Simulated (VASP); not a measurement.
Runs of VASP 6.6.1 on ZrH2. It takes space group Fm-3m (No. 225, cubic). The conventional cell has a = 4.818 Å, b = 4.818 Å, c = 4.818 Å, α = 90.00°, β = 90.00°, γ = 90.00°. Around Zr (site symmetry m-3m) lie 8 H at 2.09 Å. Around H (site symmetry -43m) lie 4 Zr at 2.09 Å. The cell is a database's computed one.

| task | level | potentials or basis | spin | cell | k mesh | cutoff (eV) | smearing | atoms held fixed (from 0) | grid for exact exchange (PRECFOCK) | screening parameter | other keys | mesh quality | gap on the mesh (eV) | pressure (GPa) |
| --- | --- | --- | --- | --- | --- | --- | --- | --- | --- | --- | --- | --- | --- | --- |
| density of states | PBE+TS-HI | VASP PAW PBE potentials, release 64 (Zr_sv, H_s) | off | as given | 12 × 12 × 12 | 400 | gaussian 0.1 eV | - | - | - | LREAL = Auto; k = 12 × 12 × 12 | not flagged | none | -2.7 |
| single point | PBE | VASP PAW PBE potentials, release 64 (Zr_sv, H) | off | as given | 10 × 10 × 10 | 520 | gaussian 0.1 eV | - | - | - | - | not flagged | none | -0.9 |
| relaxation of the atoms | PBE+rVV10 | VASP PAW PBE potentials, release 64 (Zr_sv, H_s) | SOC, no magnetisation | atoms relaxed from: cell strained at random at fixed volume | 7 × 7 × 7 | 400 | fermi-dirac 0.05 eV | [0] | - | - | - | not flagged | - | -1.9 |
| relaxation of the atoms | HSE06+D4 | VASP PAW PBE potentials, release 64 (Zr_sv, H) | off | atoms relaxed from: cell strained at random at fixed volume | 5 × 5 × 5 | 520 | fermi-dirac 0.1 eV | [0] | Fast | 0.2 1/A | - | coarse | none | -6.1 |
| core levels | optB88-vdW | VASP PAW PBE potentials, release 64 (Zr_sv, H) | off | as given | 10 × 10 × 10 | 800 | gaussian 0.01 eV | - | - | - | ENCUT = 800; EDIFF = 1e-05 | not flagged | none | -0.8 |
| electric field gradients | TPSS | VASP PAW PBE potentials, release 64 (Zr_sv, H) | SOC, no magnetisation | volume scaled by 0.88 | 7 × 7 × 7 | 520 | gaussian 0.1 eV | - | - | - | - | not flagged | - | (a) |

Task: Estimate the missing entries.

Result: (a) 19.4.

Caveats: some runs use coarse meshes; the PAW data sets were made with another functional, which shifts forces and pressure a little (some runs); pairwise dispersion overbinds metals, which lowers pressure and volume (some runs).

A k mesh can miss the band edges, and rows without SOC leave out spin-orbit coupling on Zr.

A gap of «none» marks a metal or a gap under the smearing width.

Run times: 6 timed runs behind this (inputs of 3 atoms) needed 22 s to 28 min of wall time each (median 84 s), on one MPI rank of AMD EPYC 9R45 (Zen 5). Among them: PBE single point, 46 s; HSE06+D4 relaxation, 28 min. Launch command of the longest: `mpirun -np 1 vasp_std > vasp.out`. Each time covers all that its run computed. The hosts were shared with other jobs.
